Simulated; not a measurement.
## Ge2Mo: the effect of functional

Crystal: Ge2Mo.

```
Mo Ge
1.0
    -1.68194    1.68194    4.14705
     1.68194   -1.68194    4.14705
     1.68194    1.68194   -4.14705
Mo Ge
1 2
Direct
  0.00000 0.00000 0.00000
  0.33833 0.33833 0.00000
  0.66167 0.66167 0.00000
```

The cell comes from a database or a generator and needn't be the stable form of this composition.

The cell isn't the ideal one: volume scaled by 1.04.

Alike in all runs:

```yaml
Program: an electronic-structure code
Task: single point
Potentials_or_basis: built-in PAW
k_mesh: 11 × 11 × 11
Occupations: fermi-dirac, width 0.05 eV
Spin: no spin polarisation
```

**Question.** One run gave: pressure -11.7 GPa; largest force 0.12 eV/Å. Which functional did it use?
A. r2SCAN
B. LDA
C. PBEsol

**Answer.** B.

```csv
functional,cutoff,pressure (GPa),largest force (eV/Å)
LDA,420 eV (not typed: the program's choice for these potentials),-11.7,0.12
PBEsol,420 eV (not typed: the program's choice for these potentials),-8.4,0.05
r2SCAN,500 eV (not typed: the program's choice for these potentials),-6.4,0.12
```

Caveats: the PAW data sets come from PBE, with cores solved anew for the run's functional, which leaves a small shift of forces and pressure.

Runs at the PBE level aren't shown here.

Wall-clock times with 3 atoms in the input: PBEsol single point, 6.3 s; LDA single point, 8.8 s; r2SCAN single point, 13 s. They ran on one thread of Intel Xeon at 2.3 GHz. Launch command: `dft run input.yaml --threads 1 --pin off --max-ram 3584MiB --backend cpu --events-out ev --progress --plain --runs-dir out`. This isn't a like-for-like benchmark. The hosts were shared, and the program was a development build.
